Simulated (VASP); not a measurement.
# WS2 (Tungstenite) (P6_3/mmc) in VASP: notebook, part 2 of 3

VASP 6.6.1. The steps go on from the part before.

## 3. Relaxation of cell and atoms, LDA

This run uses another cell than the first one, of 17.19 Å³/atom, 0.942 times its volume.

Contents of INCAR:

```
SYSTEM = WS2
PREC     = Accurate       ! precision mode
ENCUT    = 600            ! plane-wave cutoff, eV
EDIFF    = 1E-7           ! SCF threshold, eV
ISMEAR   = 0              ! smearing method
SIGMA    = 0.03           ! smearing width, eV
LREAL    = .False.        ! projectors in reciprocal space
LASPH    = .True.         ! aspherical terms in the spheres
NELM     = 80             ! most SCF steps
ALGO     = Normal         ! electronic algorithm
ISIF     = 3              ! what is computed and relaxed
LWAVE    = .False.        ! write WAVECAR
LCHARG   = .False.        ! write CHGCAR
GGA      = CA             ! functional
IBRION   = 2              ! ionic algorithm
NSW      = 90             ! ionic steps
EDIFFG   = -0.005         ! ionic threshold
KPAR     = 2
```

Contents of KPOINTS:

```
regular mesh
0
Gamma
  12 12 3
  0 0 0
```

Contents of POSCAR:

```
WS2                                     
1.0
    3.1297404896      0.0000000000      0.0000000000
   -1.5648702448      2.7104347713     -0.0000000000
    0.0000000000     -0.0000000000     12.1569687650
  W               S             
     2     4
Direct
     0.3333333332999970    0.6666666667000030    0.2500000000000000
     0.6666666667000030    0.3333333332999970    0.7500000000000000
     0.3333333332999970    0.6666666667000030    0.6214329983094381
     0.6666666667000030    0.3333333332999970    0.1214329983094384
     0.3333333332999970    0.6666666667000030    0.8785670016905619
     0.6666666667000030    0.3333333332999970    0.3785670016905616
```

Potentials or basis: VASP PAW LDA potentials, release 64 (W_sv, S).

Command:

```bash
cat potpaw_LDA.64/W_sv/POTCAR potpaw_LDA.64/S/POTCAR > POTCAR
mpirun -np 2 vasp_std > vasp.out
```

OUTCAR:

```text
SYSTEM = WS2
   PREC = Accurate
   ENCUT = 600
   EDIFF = 1E-7
   ISMEAR = 0
   LREAL = .False.
   LASPH = .True.
   NELM = 80
   ISIF = 3
   GGA = CA
   IBRION = 2
   NSW = 90
   EDIFFG = -0.005

 ion  position               nearest neighbor table
   1  0.333  0.667  0.250-   4 2.39   6 2.39   4 2.39   6 2.39   4 2.39   6 2.39
   2  0.667  0.333  0.750-   3 2.39   5 2.39   3 2.39   5 2.39   3 2.39   5 2.39
   3  0.333  0.667  0.621-   2 2.39   2 2.39   2 2.39
   4  0.667  0.333  0.121-   1 2.39   1 2.39   1 2.39
   5  0.333  0.667  0.879-   2 2.39   2 2.39   2 2.39
   6  0.667  0.333  0.379-   1 2.39   1 2.39   1 2.39

  LATTYP: Found a hexagonal cell.
 ALAT       =     3.1297404896
 C/A-ratio  =     3.8843376329

  Lattice vectors:

 A1 = (   3.1297404896,   0.0000000000,   0.0000000000)
[... 276 lines left out ...]
  ---------------------------------------------------
  free energy    TOTEN  =       -52.52821986 eV

  energy without entropy =      -52.52821986  energy(sigma->0) =      -52.52821986

 E-fermi :   7.9673     XC(G=0): -11.4126

 val. band max:        7.7543164851   @ k =   0.0000   0.0000   0.0000
 cond. band min:       8.6045616472   @ k =   0.1667   0.1667   0.0000
 fundamental gap:      0.8502451621
 Fermi energy:         7.9672833133

 k-point     1 :       0.0000    0.0000    0.0000
  band No.  band energies     occupation
      1     -66.4028      2.00000
      2     -66.4028      2.00000
      3     -30.9615      2.00000
      4     -30.9614      2.00000
      5     -30.7442      2.00000
      6     -30.7442      2.00000
[... 805 lines left out ...]
     30       9.9041      0.00000
     31      10.7951      0.00000

 [... further k-points ...]

------------------------ aborting loop because EDIFF is reached ----------------------------------------

  FORCE on cell =-STRESS in cart. coord.  units (eV):
  Direction    XX          YY          ZZ          XY          YZ          ZX
  --------------------------------------------------------------------------------------
  -------------------------------------------------------------------------------------
  Total       -0.0120179     -0.0120179     -0.0023267      0.0000000     -0.0000000      0.0000000
  in kB       -0.1866855     -0.1866855     -0.0361427      0.0000000     -0.0000000      0.0000000
  external PRESSURE =      -0.1365046 kB  Pullay stress =       0.0000000 kB
[... 21 lines left out ...]
  FREE ENERGIE OF THE ION-ELECTRON SYSTEM (eV)
  ---------------------------------------------------
  free  energy   TOTEN  =       -52.5282198587 eV

  energy  without entropy=      -52.5282198587  energy(sigma->0) =      -52.52821986

 reached required accuracy - stopping structural energy minimisation
```

It took 85 s on 2 MPI ranks of AMD EPYC 9R45 (Zen 5), shared host; peak memory 0.27 GiB.

What came out:

| Property | Result |
| --- | --- |
| Free energy | -52.5282 eV |
| Relaxed volume | 17.19 Å³/atom |
| Relaxed cell | a = 3.130 Å, b = 3.130 Å, c = 12.158 Å, α = 90.00°, β = 90.00°, γ = 120.00° |
| Space group after relaxing (to 0.05 Å) | P6_3/mmc (No. 194) |
| Energy gained by relaxing | 0.0 meV/atom |
| Ionic steps | 3 |
| Pressure after relaxing | 0.0 GPa |
| Band gap on the k mesh | 0.85 eV, indirect (least direct gap 1.88 eV) |

Final structure:
```yaml
crystal:
  lattice:
    - [3.12980, 0.00000, 0.00000]
    - [-1.56490, 2.71048, 0.00000]
    - [0.00000, 0.00000, 12.15807]
  atoms:
    - { symbol: W, position: [0.33333, 0.66667, 0.25000] }
    - { symbol: W, position: [0.66667, 0.33333, 0.75000] }
    - { symbol: S, position: [0.33333, 0.66667, 0.62143] }
    - { symbol: S, position: [0.66667, 0.33333, 0.12143] }
    - { symbol: S, position: [0.33333, 0.66667, 0.87857] }
    - { symbol: S, position: [0.66667, 0.33333, 0.37857] }
```

Caveat: spin-orbit coupling is left out, which moves the levels of the heavy elements; an odd mesh through Γ misses points on the zone boundary, where band edges often lie.

## 4. Relaxation of cell and atoms, rev-vdW-DF2

Contents of INCAR:

```
SYSTEM = WS2
PREC = Accurate ; ENCUT = 600
EDIFF = 1E-6 ; ISMEAR = 0
SIGMA = 0.03 ; LREAL = .False.
LASPH = .True. ; NELM = 80
ALGO = Normal ; ISIF = 3
LWAVE = .False. ; LCHARG = .False.
GGA = MK ; LUSE_VDW = .True.
AGGAC = 0.0 ; PARAM1 = 0.1234
PARAM2 = 0.711357 ; ZAB_VDW = -1.8867
IBRION = 2 ; NSW = 90
EDIFFG = -0.01 ; KPAR = 2
```

Contents of KPOINTS:

```
Automatic mesh
0
Gamma
  12 12 3
  0 0 0
```

Contents of POSCAR:

```
WS2
1.0
    3.1800000000      0.0000000000      0.0000000000
   -1.5900000000      2.7539607840      0.0000000000
    0.0000000000      0.0000000000     12.5000000000
W S
2 4
Direct
    0.3333333333      0.6666666667      0.2500000000
    0.6666666667      0.3333333333      0.7500000000
    0.3333333333      0.6666666667      0.6250000000
    0.6666666667      0.3333333333      0.1250000000
    0.3333333333      0.6666666667      0.8750000000
    0.6666666667      0.3333333333      0.3750000000
```

Potentials or basis: VASP PAW PBE potentials, release 64 (W_sv, S).

Command:

```bash
cat potpaw_PBE.64/W_sv/POTCAR potpaw_PBE.64/S/POTCAR > POTCAR
mpirun -np 2 vasp_std > vasp.out
```

Run time: 24 min. Hardware: 2 MPI ranks of Intel Xeon 6975P-C (Granite Rapids), shared host; peak memory 0.74 GiB.

The run converged. Its results:

```
Free energy                            : -37.0769 eV
Relaxed volume                         : 18.01 Å³/atom
Relaxed cell                           : a = 3.170 Å, b = 3.170 Å, c = 12.418 Å, α = 90.00°, β = 90.00°, γ = 120.00°
Space group after relaxing (to 0.05 Å) : P6_3/mmc (No. 194)
Energy gained by relaxing              : 1.5 meV/atom
Ionic steps                            : 15
Pressure after relaxing                : 0.0 GPa
Largest force after relaxing           : 0.007 eV/Å
Band gap on the k mesh                 : 0.98 eV, indirect (least direct gap 1.80 eV)
```

Forces on the atoms (eV/Å):
```
W    0.000  0.000  0.000
W    0.000  0.000  0.000
S    0.000  0.000  0.007
S    0.000  0.000  0.007
S    0.000  0.000 -0.007
S    0.000  0.000 -0.007
```

Stress tensor (GPa, compression positive):
```
 0.02  0.00  0.00
 0.00  0.02  0.00
 0.00  0.00 -0.06
```

The path:
| step | energy change (eV) | largest force (eV/Å) | pressure (GPa) | volume (Å³) |
| --- | --- | --- | --- | --- |
| 1 | 0.0000 | 0.2526 | 0.52 | 109.47 |
| 2 | 0.0041 | 0.2655 | -2.13 | 110.41 |
| 3 | -0.0052 | 0.0270 | -0.64 | 109.87 |
| 4 | -0.0067 | 0.0315 | 0.19 | 109.03 |
| 5 | -0.0069 | 0.0307 | -0.04 | 109.26 |
| 6 | -0.0073 | 0.0342 | -0.02 | 109.14 |
| 7 | -0.0081 | 0.0465 | 0.11 | 108.79 |
| 8 | -0.0085 | 0.0709 | 0.35 | 108.08 |
| 9 | -0.0086 | 0.0619 | 0.30 | 108.07 |
| 10 | -0.0089 | 0.0339 | 0.13 | 108.03 |
| 11 | -0.0087 | 0.0209 | -0.19 | 107.94 |
| 12 | -0.0089 | 0.0165 | 0.02 | 108.00 |
| 13 | -0.0089 | 0.0140 | 0.03 | 108.01 |
| 14 | -0.0090 | 0.0070 | 0.02 | 108.03 |
| 15 | -0.0090 | 0.0069 | -0.01 | 108.08 |

Final structure:
```
W S
1.0
     3.17011    0.00000    0.00000
    -1.58505    2.74540    0.00000
     0.00000    0.00000   12.41814
W S
2 4
Direct
  0.33333 0.66667 0.25000
  0.66667 0.33333 0.75000
  0.33333 0.66667 0.62292
  0.66667 0.33333 0.12292
  0.33333 0.66667 0.87708
  0.66667 0.33333 0.37708
```

Levels at points of the mesh, in eV from the valence-band top:
```tsv
k point	band 24	band 25	band 26	band 27	band 28	band 29
(0.00, 0.00, 0.00)	-1.49	-1.18	0.00	2.31	2.31	2.32
(0.50, 0.00, 0.00)	-1.72	-1.64	-1.47	2.27	2.31	2.55
```

Caveat: the PAW data sets were made with another functional, which shifts forces and pressure a little; spin-orbit coupling is left out, which moves the levels of the heavy elements; an odd mesh through Γ misses points on the zone boundary, where band edges often lie.

## 5. Relaxation of cell and atoms, rev-vdW-DF2

This run uses another cell than the first one, of 18.01 Å³/atom, 0.987 times its volume.

Changes to INCAR since step 4:

```diff
@@ -2,3 +2,3 @@
 PREC = Accurate ; ENCUT = 600
-EDIFF = 1E-6 ; ISMEAR = 0
+EDIFF = 1E-7 ; ISMEAR = 0
 SIGMA = 0.03 ; LREAL = .False.
@@ -11,2 +11,2 @@
 IBRION = 2 ; NSW = 90
-EDIFFG = -0.01 ; KPAR = 2
+EDIFFG = -0.005 ; KPAR = 2
```

KPOINTS is that of step 4.

Contents of POSCAR:

```
WS2                                     
1.0
    3.1701097545      0.0000000000      0.0000000000
   -1.5850548772      2.7453955801     -0.0000000000
   -0.0000000000      0.0000000000     12.4181420655
  W               S             
     2     4
Direct
     0.3333333332999970    0.6666666667000030    0.2500000000000000
     0.6666666667000030    0.3333333332999970    0.7500000000000000
     0.3333333332999970    0.6666666667000030    0.6229213783671693
     0.6666666667000030    0.3333333332999970    0.1229213783671695
     0.3333333332999970    0.6666666667000030    0.8770786216328307
     0.6666666667000030    0.3333333332999970    0.3770786216328306
```

Potentials or basis: VASP PAW PBE potentials, release 64 (W_sv, S).

Command:

```bash
cat potpaw_PBE.64/W_sv/POTCAR potpaw_PBE.64/S/POTCAR > POTCAR
mpirun -np 2 vasp_std > vasp.out
```

OUTCAR:

```text
SYSTEM = WS2
   PREC = Accurate
   ENCUT = 600
   EDIFF = 1E-7
   ISMEAR = 0
   LREAL = .False.
   LASPH = .True.
   NELM = 80
   ISIF = 3
   GGA = MK
   IBRION = 2
   NSW = 90
   EDIFFG = -0.005

 ion  position               nearest neighbor table
   1  0.333  0.667  0.250-   4 2.42   6 2.42   4 2.42   6 2.42   4 2.42   6 2.42
   2  0.667  0.333  0.750-   3 2.42   5 2.42   3 2.42   5 2.42   3 2.42   5 2.42
   3  0.333  0.667  0.623-   2 2.42   2 2.42   2 2.42
   4  0.667  0.333  0.123-   1 2.42   1 2.42   1 2.42
   5  0.333  0.667  0.877-   2 2.42   2 2.42   2 2.42
   6  0.667  0.333  0.377-   1 2.42   1 2.42   1 2.42

  LATTYP: Found a hexagonal cell.
 ALAT       =     3.1701097545
 C/A-ratio  =     3.9172593466

  Lattice vectors:

[... 281 lines left out ...]
  ext. energy  EPLUGINS =         0.00000000
  ---------------------------------------------------
  free energy    TOTEN  =       -37.07664616 eV

  energy without entropy =      -37.07664616  energy(sigma->0) =      -37.07664616

 E-fermi :   7.3541     XC(G=0): -10.9745

 val. band max:        7.1496331350   @ k =   0.0000   0.0000   0.0000
 cond. band min:       8.1264008290   @ k =   0.1667   0.1667   0.0000
 fundamental gap:      0.9767676940
 Fermi energy:         7.3541398097

 k-point     1 :       0.0000    0.0000    0.0000
  band No.  band energies     occupation
      1     -67.4864      2.00000
      2     -67.4864      2.00000
      3     -31.7170      2.00000
      4     -31.7170      2.00000
      5     -31.5528      2.00000
      6     -31.5528      2.00000
[... 805 lines left out ...]
     30       9.2988      0.00000
     31      10.1741      0.00000

 [... further k-points ...]

------------------------ aborting loop because EDIFF is reached ----------------------------------------

  FORCE on cell =-STRESS in cart. coord.  units (eV):
  Direction    XX          YY          ZZ          XY          YZ          ZX
  --------------------------------------------------------------------------------------
  -------------------------------------------------------------------------------------
  Total        0.0202219      0.0202219      0.0119461      0.0000000     -0.0000000      0.0000000
  in kB        0.2998008      0.2998008      0.1771071      0.0000000     -0.0000000      0.0000000
  external PRESSURE =       0.2589029 kB  Pullay stress =       0.0000000 kB
[... 25 lines left out ...]
  energy  without entropy=      -37.0766461644  energy(sigma->0) =      -37.07664616

Total vdW correction in eV:      6.1995340

 reached required accuracy - stopping structural energy minimisation
```

OSZICAR:

```text
N       E                     dE             d eps       ncg     rms          rms(c)
DAV:   1     0.560235830276E+03    0.56024E+03   -0.31150E+04  2596   0.186E+03
DAV:   2    -0.562905118927E+00   -0.56080E+03   -0.54877E+03  2745   0.471E+02
DAV:   3    -0.387153258001E+02   -0.38152E+02   -0.37325E+02  3036   0.107E+02
[... 25 lines left out ...]
DAV:   2    -0.370766496846E+02    0.12126E-04   -0.86430E-05  3059   0.533E-02    0.188E-02
DAV:   3    -0.370766474191E+02    0.22655E-05   -0.87538E-06  2998   0.158E-02    0.683E-03
DAV:   4    -0.370766465028E+02    0.91622E-06   -0.25307E-06  2964   0.734E-03    0.368E-03
DAV:   5    -0.370766462407E+02    0.26215E-06   -0.37788E-07  2401   0.379E-03    0.128E-03
DAV:   6    -0.370766461644E+02    0.76319E-07   -0.63898E-08  1710   0.158E-03
   3 F= -.37076646E+02 E0= -.37076646E+02  d E =-.755266E-05
```

CONTCAR:

```text
WS2
   1.00000000000000
     3.1702909307083611    0.0000000000000033    0.0000000000000000
    -1.5851454653041748    2.7455524832989862    0.0000000000000000
     0.0000000000000000    0.0000000000000000   12.4156818678778880
  W               S
     2     4
Direct
     0.3333333332999970    0.6666666667000030    0.2500000000000000
     0.6666666667000030    0.3333333332999970    0.7500000000000000
     0.3333333332999970    0.6666666667000030    0.6229354066864737
     0.6666666667000030    0.3333333332999970    0.1229354066864737
     0.3333333332999970    0.6666666667000030    0.8770645933135263
     0.6666666667000030    0.3333333332999970    0.3770645933135263

  0.00000000E+00  0.00000000E+00  0.00000000E+00
  0.00000000E+00  0.00000000E+00  0.00000000E+00
  0.00000000E+00  0.00000000E+00  0.00000000E+00
  0.00000000E+00  0.00000000E+00  0.00000000E+00
  0.00000000E+00  0.00000000E+00  0.00000000E+00
  0.00000000E+00  0.00000000E+00  0.00000000E+00
```

It took 5 min on 2 MPI ranks of Intel Xeon 6975P-C (Granite Rapids), shared host; peak memory 0.74 GiB.

Results:

| Property | Result |
| --- | --- |
| Free energy | -37.0766 eV |
| Energy gained by relaxing | 0.0 meV/atom |
| Ionic steps | 3 |
| Pressure after relaxing | 0.0 GPa |
| Band gap on the k mesh | 0.98 eV, indirect (least direct gap 1.80 eV) |

Final structure:
```yaml
crystal:
  lattice:
    - [3.17029, 0.00000, 0.00000]
    - [-1.58515, 2.74555, 0.00000]
    - [0.00000, 0.00000, 12.41568]
  atoms:
    - { symbol: W, position: [0.33333, 0.66667, 0.25000] }
    - { symbol: W, position: [0.66667, 0.33333, 0.75000] }
    - { symbol: S, position: [0.33333, 0.66667, 0.62294] }
    - { symbol: S, position: [0.66667, 0.33333, 0.12294] }
    - { symbol: S, position: [0.33333, 0.66667, 0.87706] }
    - { symbol: S, position: [0.66667, 0.33333, 0.37706] }
```

Levels at points of the mesh, in eV from the valence-band top:
```tsv
k point	band 23	band 24	band 25	band 26	band 27	band 28	band 29	band 30
(0.00, 0.00, 0.00)	-2.14	-1.49	-1.18	0.00	2.30	2.31	2.32	2.32
(0.50, 0.00, 0.00)	-1.92	-1.72	-1.64	-1.47	2.26	2.30	2.54	2.83
```

Caveat: the PAW data sets were made with another functional, which shifts forces and pressure a little; spin-orbit coupling is left out, which moves the levels of the heavy elements; an odd mesh through Γ misses points on the zone boundary, where band edges often lie.

[end of part 2 of 3]
